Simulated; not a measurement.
# 33S fingerprints of the forms of Al2S3O12

Computed with an electronic-structure code: DFT, PBE, plane waves and PAW, scalar-relativistic, 420 eV cutoff. Q(33S) = -69.40 mb, I = 3/2. The cells come from the COD and the Materials Project (computed, not necessarily observed phases), with the atoms as given or relaxed (PBE, cell held). Calculated pressures reach 3 GPa in size and forces 0.4 eV/Å in them. Spin–orbit coupling is left out.

Question: Rank the structures by their largest 33S |C_Q|, smallest first.
A. R-3, 34 atoms in the cell run; S site: 4 O at 1.47–1.49 Å
B. R-3c, 34 atoms in the cell run; S site: 4 O at 1.47–1.48 Å

Answer: A (2.51 MHz), B (3.24 MHz).

Timing: of two timed runs behind this, the shorter took 86 s of wall time and the longer 2.7 min, on one thread of Arm Neoverse V1 or Intel Xeon Platinum 8259CL (Skylake/Cascade Lake). Shared hosts; development build.
